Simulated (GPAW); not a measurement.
**AlN: relaxation of cell and atoms with PBEsol**

Crystal: AlN.

```
CELL_PARAMETERS angstrom
3.11300 0.00000 0.00000
-1.55650 2.69594 0.00000
0.00000 0.00000 4.98100
ATOMIC_POSITIONS crystal
Al 0.66667 0.33333 0.50000
Al 0.33333 0.66667 0.00000
N 0.66667 0.33333 0.88000
N 0.33333 0.66667 0.38000
```

```yaml
Program: GPAW 26.7.0
Task: relaxation of cell and atoms
Functional: PBEsol
Potentials_or_basis: PAW data sets generated in the run's folder for this functional
Cutoff: 800 eV
Basis: pw
k_mesh: 7 × 7 × 4
Occupations: fermi-dirac, width 0.05 eV
Spin: no spin polarisation
Target_pressure: 20 GPa
Maxiter: 150
Optimizer: BFGS
Fmax: 0.02 eV/Å
Max_steps: 60
Target_pressure: 20 GPa
Convergence: density=1e-05 forces=0.0001
```

```json
{
  "Relaxed volume": "9.66 Å³/atom",
  "Relaxed cell": "a = 3.040 Å, b = 3.040 Å, c = 4.827 Å, α = 90.00°, β = 90.00°, γ = 120.00°",
  "Space group after relaxing (to 0.05 Å)": "P6_3mc (No. 186)",
  "Energy change on relaxing (the enthalpy is what falls)": "+52.6 meV/atom",
  "Ionic steps": "10",
  "Pressure after relaxing": "20.1 GPa",
  "Largest force after relaxing": "0.008 eV/Å",
  "Band gap on the k mesh": "4.78 eV, direct"
}
```

Forces in eV/Å, atoms in the order of the input:
```
Al   0.000  0.000 -0.008
Al   0.000  0.000 -0.008
N    0.000  0.000  0.008
N    0.000  0.000  0.008
```

Stress tensor (GPa, compression positive):
```
20.03  0.00  0.00
 0.00 20.03  0.00
 0.00  0.00 20.18
```

The path:
```csv
step,energy change (eV),largest force (eV/Å),pressure (GPa),volume (Å³)
1,0.0000,0.1341,1.10,41.80
2,0.0101,0.0863,3.90,41.25
3,0.2270,0.1222,21.00,38.52
4,0.2046,0.0485,19.81,38.69
5,0.2039,0.0015,19.79,38.69
6,0.2071,0.0324,19.97,38.66
7,0.2096,0.0440,20.11,38.64
8,0.2129,0.0478,20.27,38.61
9,0.2128,0.0298,20.23,38.61
10,0.2104,0.0079,20.08,38.63
```

Final structure:
```yaml
crystal:
  lattice:
    - [3.03990, 0.00000, 0.00000]
    - [-1.51995, 2.63263, 0.00000]
    - [0.00000, 0.00000, 4.82701]
  atoms:
    - { symbol: Al, position: [0.66667, 0.33333, 0.49790] }
    - { symbol: Al, position: [0.33333, 0.66667, 0.99790] }
    - { symbol: N, position: [0.66667, 0.33333, 0.88209] }
    - { symbol: N, position: [0.33333, 0.66667, 0.38209] }
```

Levels at points of the mesh, in eV from the valence-band top:
| k point | band 4 | band 5 | band 6 | band 7 | band 8 | band 9 | band 10 | band 11 | band 12 | band 13 |
| --- | --- | --- | --- | --- | --- | --- | --- | --- | --- | --- |
| (0.00, 0.00, 0.00) | -1.04 | -1.04 | -0.33 | -0.33 | 0.00 | 4.78 | 7.12 | 11.16 | 11.44 | 11.44 |
| (0.00, 0.00, 0.50) | -3.51 | -0.70 | -0.70 | -0.70 | -0.70 | 6.99 | 6.99 | 10.84 | 10.84 | 11.77 |

Run time: 68 s on 1 thread of Intel(R) Xeon(R) 6975P-C (Granite Rapids), with other jobs on the host, peak memory 0.27 GiB.

Caveat: the real-space grid changes only in steps as the cell moves; an odd mesh through Γ misses points on the zone boundary, where band edges often lie. A hybrid or GW would open this gap; PBEsol tends to underestimate it.
